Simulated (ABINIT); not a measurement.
Crystal: GaAs.

```
As Ga
1.0
     3.99359    0.00000    0.00000
    -1.99680    3.45855    0.00000
     0.00000    0.00000    6.58611
As Ga
2 2
Cartesian
  1.9968 1.1529 5.7564
  0.0000 2.3057 2.4633
  1.9968 1.1529 3.2929
  0.0000 2.3057 6.5860
```

Measurements of this composition are mostly on another form, of space group No. 216.

Base run:

* Program: ABINIT 10.8.3 (patched build)
* Functional: LDA
* Potentials or basis: PseudoDojo NC SR LDA v0.4.1 standard
* Cutoff: 980 eV
* k mesh: 6 × 6 × 3
* Occupations: fermi-dirac, width 0.05 eV
* Spin: no spin polarisation

Its results: band gap on the k mesh 0.23 eV, direct; largest force 0.004 eV/Å.

Task: The run is repeated on the same cell with these changes: functional from LDA to PBE; potentials or basis from PseudoDojo NC SR LDA v0.4.1 standard to JTH PAW PBE v2.0 sp; cutoff from 980 eV to 327 eV; valence electrons from 56 to 36. What comes out?

Result: Band gap on the k mesh 0.48 eV, direct; largest force 0.018 eV/Å.

Caveats: this set keeps more shells in the core, which shifts pressures and gaps (some runs).

Wall times with 4 atoms in the input: PBE single point, 13 s on one thread of Arm Neoverse V2; LDA single point, 4 min on one thread of Intel Xeon at 2.7 GHz. Launch command: `abinit run.abi > log 2>&1`. Each time covers all that its run computed. The hosts were shared, so the times are rough.
